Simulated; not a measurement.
All cells below were computed with PBEsol (plane-wave PAW, no spin polarisation, atoms fixed as given).

Problem. Which of them gave these results: no gap, pressure -2.1 GPa, largest force 0.00 eV/Å, largest positive Bader charge +1.38 e?
A.
PaBr4 (420 eV, 6×6×6 mesh on the cell that ran, as a rule the primitive one, fermi-dirac 0.0331 eV)
Space group I4_1/amd:1 (No. 141). a = 8.885 Å, b = 8.885 Å, c = 7.934 Å, α = 90.00°, β = 90.00°, γ = 90.00°
| atom | site | symmetry | x | y | z |
| --- | --- | --- | --- | --- | --- |
| Br | 16h | .m. | 0.5000 | 0.8070 | 0.4200 |
| Pa | 4a | -4m2 | 0.5000 | 0.5000 | 0.5000 |
B.
WC (420 eV, 9×9×9 mesh on the cell that ran, as a rule the primitive one, fermi-dirac 0.1 eV)
Space group P-6m2 (No. 187). a = 2.903 Å, b = 2.903 Å, c = 2.834 Å, α = 90.00°, β = 90.00°, γ = 120.00°
```csv
atom,site,symmetry,x,y,z
W,1a,-6m2,0.0000,0.0000,0.0000
C,1f,-6m2,0.6667,0.3333,0.5000
```
C.
K2PdCl4 (420 eV, 4×4×6 mesh on the cell that ran, as a rule the primitive one, fermi-dirac 0.1 eV)
```
K Pd Cl
1.0
     7.08707    0.00000    0.00000
     0.00000    7.08707    0.00000
     0.00000    0.00000    4.12741
K Pd Cl
2 1 4
Direct
  0.00000 0.50000 0.50000
  0.50000 0.00000 0.50000
  0.00000 0.00000 0.00000
  0.23000 0.23000 0.00000
  0.77000 0.23000 0.00000
  0.77000 0.77000 0.00000
  0.23000 0.77000 0.00000
```

Solution. B. The others gave PaBr4: no gap, -1.5 GPa; K2PdCl4: gap 1.51 eV, -0.7 GPa.

Origins: WC, a database entry at a rescaled volume; PaBr4, a known structure type with other elements, at an estimated volume; K2PdCl4, a database entry at a rescaled volume. Caveats for one or more cells: many states at the Fermi level without spin polarisation, so a magnetic state may lie lower; the Fermi level lies in a narrow band between gaps, which spin or distortion may split; the exchange-correlation potential is rough where the density is thin.

Run times: 3 timed runs behind this (inputs of 4 to 10 atoms) needed 50 s to 4 min of wall time each, on one thread of Intel Xeon Platinum 8488C (Sapphire Rapids), where recorded. Some hosts were shared with other jobs. The program was a development build.
